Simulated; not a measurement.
## MgSe: the effect of functional

MgSe:

```
Se Mg
1.0
     0.00000    2.94900    2.94900
     2.94900    0.00000    2.94900
     2.94900    2.94900    0.00000
Se Mg
1 1
Direct
  0.75000 0.75000 0.75000
  0.00000 0.00000 0.00000
```

The cell comes from a database or a generator and needn't be the stable form of this composition.

The cell isn't the ideal one: volume scaled by 0.98.

Alike in all runs:

```yaml
Program: an electronic-structure code
Task: single point
Potentials_or_basis: all-electron LAPW, scalar-relativistic
Cutoff: 230 eV (chosen from the basis error)
Basis_error_allowed: 0.001 eV/atom
k_mesh: 8 × 8 × 8
Occupations: fermi-dirac, width 0.05 eV
Spin: no spin polarisation
```

```tsv
functional	gap on the mesh (eV)	pressure (GPa)
LDA	2.49	-0.6
PBEsol	?	?
r2SCAN	3.45	1.3
```

Task: What does the run with functional PBEsol give?

Result: gap on the mesh 2.60 eV; pressure 1.0 GPa.

A k mesh can miss the band edges.

Wall times with 2 atoms in the input: LDA single point, 8.6 s; PBEsol single point, 13 s; r2SCAN single point, 14 s. They ran on one thread of Intel Xeon at 2.7 GHz. Each time covers all that its run computed. The hosts were shared, and the program was a development build.
